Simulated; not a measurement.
**What DFT gives for NaCuO2**

```yaml
crystal:
  lattice:
    - [-1.39346, 5.31904, 0.00000]
    - [6.96585, -5.31904, 0.00000]
    - [-1.39460, -0.03404, 3.22101]
  atoms:
    - { symbol: O, position: [0.01750, 0.78750, 0.92000] }
    - { symbol: O, position: [0.51750, 0.28750, 0.92000] }
    - { symbol: O, position: [0.48250, 0.71250, 0.08000] }
    - { symbol: O, position: [0.98250, 0.21250, 0.08000] }
    - { symbol: Na, position: [0.00000, 0.50000, 0.50000] }
    - { symbol: Na, position: [0.50000, 0.00000, 0.50000] }
    - { symbol: Cu, position: [0.00000, 0.00000, 0.00000] }
    - { symbol: Cu, position: [0.50000, 0.50000, 0.00000] }
```

Level: r2SCAN, collinear spin; 500 eV; 6×4×6 (shifted by 0, 0.5, 0.5 steps) mesh; gaussian occupations (width 0.1694 eV); the program, fixed geometry.

The state carries no moments; the state need not be the lowest.

**Question.** Where is the largest force?

**Answer.** The largest is on O1 (and as large on other atoms): 0.86 eV/Å, components (0.00, -0.85, 0.07). It makes 48° with the line to a nearest neighbour, Cu7 at 1.87 Å.

**Question.** Is it stable against the elements?

**Answer.** -1.14 eV an atom against the elements' usual phases (free molecules for gases, crystals otherwise, with no correction for O₂ or N₂), so it is bound against them; other compounds may still compete. Relaxing would lower it.

**Question.** Give the Bader charges.

**Answer.** Bader charges in e: Na +0.88, Cu +1.24, O -1.06. In the mean Cu gives up most and O takes most.

**Question.** What does the stress say?

**Answer.** The pressure is -7.0 GPa (compression positive), so with the atoms held at these fractions the cell would first shrink; the forces are large, so a full relaxation may end otherwise. The principal stresses -10.6, -10.0, -0.5 GPa differ, so its shape would change too.

**Question.** Describe some of the short contacts.

**Answer.** O–Cu at 1.87 Å: least valence density 0.80 e/Å³ and ELF 0.30 there. Na–O at 2.34 Å: least valence density 0.14 e/Å³ and ELF 0.03 there, a closed-shell (ionic or weak) contact. These are pseudo-fields; inside the PAW spheres they differ from the all-electron ones.

**Question.** Which orbitals make up the band edges?

**Answer.** Within 0.7 eV of the edges, the states project mainly on O p (68 %) and Cu d (30 %) below the gap and on O p (57 %) and Cu d (38 %) above it.

**Question.** What is the band gap?

**Answer.** The gap on the k mesh is 0.88 eV; the mesh may miss the band edges, so the true gap of this level can be smaller.

Origin: a database entry at a rescaled volume. Caveats: the input typed no starting moments; an odd or shifted mesh can miss the band edges, so this level's true gap may be smaller; wide smearing.

Run time: the run behind this (8 atoms in its input) took 2.2 min of wall time on one thread (processor not recorded). The program was a development build.
